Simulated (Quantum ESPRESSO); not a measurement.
Runs of Quantum ESPRESSO 7.5 on CdTe. Symmetry: F-43m, No. 216, cubic system. The conventional cell has a = 6.410 Å, b = 6.410 Å, c = 6.410 Å, α = 90.00°, β = 90.00°, γ = 90.00°. Te (site symmetry -43m) is surrounded by 4 Cd at 2.78 Å. Cd (site symmetry -43m) has 4 Te at 2.78 Å as nearest neighbours. 

```tsv
level	potentials or basis	k mesh	cutoff (eV)	form of the LDA	gap on the mesh (eV)
PBEsol	PseudoDojo 0.4 SR PBEsol stringent	4 × 4 × 4	1306	-	0.76
LDA	PseudoDojo 0.4.1 SR LDA standard	2 × 2 × 2	1388	PW92	(a)
PBE	SPMS 1.0 PBE	4 × 4 × 4	952	-	0.87
PBE	PseudoDojo 0.4 SR PBE stringent	2 × 2 × 2	1306	-	0.87
```

Alike in all rows: task single point; no spin polarisation; cell as given; smearing fixed; the mesh is coarse, so values aren't converged.

Question: Estimate the missing entries.

Answer: (a) 0.61.

Caveats: all runs use coarse meshes; spin-orbit coupling is left out, which moves the levels of the heavy elements.

A k mesh can miss the band edges, and the runs leave out spin-orbit coupling on Cd, Te.

The runs don't all hold the same shells in valence.

Wall-clock times with 2 atoms in the input: LDA single point, 1.7 min; PBE single point (2 runs), 65 s to 2.4 min each; PBEsol single point, 2.8 min. They ran on one thread of Arm Neoverse V1. Each time covers all that its run computed. The hosts were shared with other jobs, which can slow a run.
